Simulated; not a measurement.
ZrTiN2:

```
Zr Ti N
1.0
     3.15874    0.00000    0.00000
     0.00000    3.15874    0.00000
     0.00000    0.00000    4.45966
Zr Ti N
1 1 2
Direct
  0.00000 0.00000 0.00000
  0.50000 0.50000 0.50000
  0.50000 0.50000 0.00000
  0.00000 0.00000 0.50000
```

The cell comes from a database or a generator and needn't be the stable form of this composition.

Program: an electronic-structure code. Alike in all runs: task projected density of states; potentials or basis built-in PAW; no spin polarisation; cell as given; k mesh 8 × 8 × 6; cutoff (eV) 420; smearing fermi-dirac 0.05 eV.

Q: Order these runs on this cell by their pressure, lowest first.
A. level PBEsol+U; U Ti d U = 3 eV, Zr d U = 3 eV; hubbard projectors ortho-atomic (the default); double counting fll (the default)
B. level PBEsol
C. level PBEsol+U; U Ti d U = 5 eV, Zr d U = 5 eV; hubbard projectors ortho-atomic (the default); double counting fll (the default)
D. level PBEsol+U; U Ti d U = 6 eV, Zr d U = 6 eV; hubbard projectors ortho-atomic (the default); double counting fll (the default)
E. level PBEsol+U; U Ti d U = 4 eV, Zr d U = 4 eV; hubbard projectors ortho-atomic (the default); double counting fll (the default)

A: B (-9.9 GPa), A (-6.1 GPa), E (-4.5 GPa), C (-2.9 GPa), D (-0.7 GPa).

Caveats: the PAW data sets come from PBE, with cores solved anew for the run's functional, which leaves a small shift of forces and pressure; the density of states is complete only up to the lowest level of the last band computed; U without spin polarisation on a metal has little footing (some runs).

Run times: 5 timed runs behind this (inputs of 4 atoms) took 1.8 to 3.1 s of wall time each (median 3 s), on 2 threads of AMD EPYC 9R45 (Zen 5). Launch command: `dft run input.yaml --threads 2 --pin off --max-ram 5632MiB --backend cpu --events-out ev --progress --plain --runs-dir out`. The hosts were shared, and the program was a development build.
